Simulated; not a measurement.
# Al3Ru2: tests of the settings

One table from this session's results is given with a row withheld; the runs are named, their logs left out.

Computed with an electronic-structure code (DFT r2SCAN, scalar-relativistic, plane waves, PAW for the base; runs at other levels say so in their headings and inputs, unless a step's input says otherwise).

1 further run of the same task is left out (it didn't finish).

## The system as given

The structure is tetragonal, space group I4/mmm (No. 139). The conventional cell has a = 3.078 Å, b = 3.078 Å, c = 14.286 Å, α = 90.00°, β = 90.00°, γ = 90.00°. Al (site symmetry 4/mmm) is surrounded by 8 Ru at 2.65 Å and 2 Al at 2.77 Å. Al (site symmetry 4mm) is surrounded by 5 Ru at 2.51 to 2.86 Å and 5 Al at 2.70 to 2.77 Å. Ru (site symmetry 4mm) is surrounded by 9 Al at 2.51 to 2.86 Å.

Structure file:

```xyz
5
Lattice="-1.5389 1.5389 7.1431 1.5389 -1.5389 7.1431 1.5389 1.5389 -7.1431" Properties=species:S:1:pos:R:3 pbc="T T T"
Al    0.0000    0.0000    0.0000
Al    0.0000    0.0000   11.5173
Al    0.0000    0.0000    2.7689
Ru    0.0000    0.0000    8.6556
Ru    0.0000    0.0000    5.6306
```

Source of the structure: the Materials Project (structure only). It is taken as it stands there.

Set-up of the first run:

Contents of input.yaml:

```yaml
crystal:
  lattice:
    - [-1.538900875, 1.538900875, 7.14310203]
    - [1.538900875, -1.538900875, 7.14310203]
    - [1.538900875, 1.538900875, -7.14310203]
  atoms:
    - { symbol: Al, position: [0.0, 0.0, 0.0] }
    - { symbol: Al, position: [0.80618462, 0.80618462, 0.0] }
    - { symbol: Al, position: [0.19381538, 0.19381538, 0.0] }
    - { symbol: Ru, position: [0.60586857, 0.60586857, 0.0] }
    - { symbol: Ru, position: [0.39413143, 0.39413143, 0.0] }
basis:
  ecutwfc: 500
kpoints:
  mp_grid: { grid: [8, 8, 8] }
hamiltonian:
  xc: r2scan
scf:
  occupations: { method: gaussian, width: 0.1 }
output:
  forces: true
  stress: true
  eigenvalues: true
```

Started as:

```sh
$ dft run input.yaml --threads 1 --pin off --max-ram 2560MiB --backend cpu --events-out ev --progress --plain --runs-dir out
```

Among the steps run: Quick check of gap, pressure and forces; The base run; Relaxation, functional: LDA; Relaxing with functional PBEsol; Relaxation, functional: PBE; Relaxation, functional: r2SCAN.

One of the session's tables, all rows but one given; the rest of the session is left out.

It belongs to the step «The sweep of the functional of a full relaxation side by side». 

| functional | a (Å) | c (Å) | volume (Å³/atom) |
| --- | --- | --- | --- |
| LDA | 3.051 | 14.132 | 13.16 |
| PBEsol | 3.073 | 14.252 | 13.46 |
| PBE | 3.102 | 14.360 | 13.81 |
| r2SCAN | ? | ? | ? |

**Question.** Estimate the row for r2SCAN.

**Answer.** a (Å): 3.077; c (Å): 14.274; volume (Å³/atom): 13.52. In the column «a (Å)» it lies between PBEsol (3.073) and PBE (3.102).

Wall time of the runs with 5 atoms in the input, where recorded: r2SCAN single point (2 runs), 27 s to 3 min each; PBEsol cell relaxation, 4.6 min; PBE cell relaxation, 5.8 min; LDA cell relaxation, 5.9 min; r2SCAN cell relaxation, 8.8 min. They ran on one thread of Intel Xeon at 2.5 GHz (Skylake/Cascade Lake). Each time covers all that its run computed. The hosts were shared, so the times are rough. The program was a development build.
